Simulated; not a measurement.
GdBi:

```
Bi Gd
1.0
     0.00000    3.19415    3.19415
     3.19415    0.00000    3.19415
     3.19415    3.19415    0.00000
Bi Gd
1 1
Direct
  0.50000 0.50000 0.50000
  0.00000 0.00000 0.00000
```

The cell is a database's computed one.

Base run:

- Program: an electronic-structure code
- Functional: PBE
- Potentials or basis: built-in PAW
- Cutoff: 420 eV (not typed: the program's choice for these potentials)
- k mesh: 7 × 7 × 7
- Occupations: fermi-dirac, width 0.05 eV
- Spin: no spin polarisation

Its results: band gap on the k mesh none (metal or under the smearing width); pressure 1.0 GPa.

Task: The run is repeated on the same cell with these changes: spin from no spin polarisation to collinear spin, ferromagnetic start. What comes out?

Result: Band gap on the k mesh none (metal or under the smearing width); pressure 0.4 GPa; net moment 6.99 μB per cell; site moments Bi -0.05; Gd +6.95 μB.

Caveats: spin-orbit coupling is left out, which moves the levels of the heavy elements; without U or exact exchange the f levels are misplaced, which can close gaps and shift moments and volumes.

Cost: of two timed runs behind this (PBE single point; inputs of 2 atoms), the shorter took 3.7 s of wall time and the longer 4.7 s, on 2 threads of Intel Xeon 6975P-C (Granite Rapids). The hosts were shared, so the times are rough. The program was a development build.
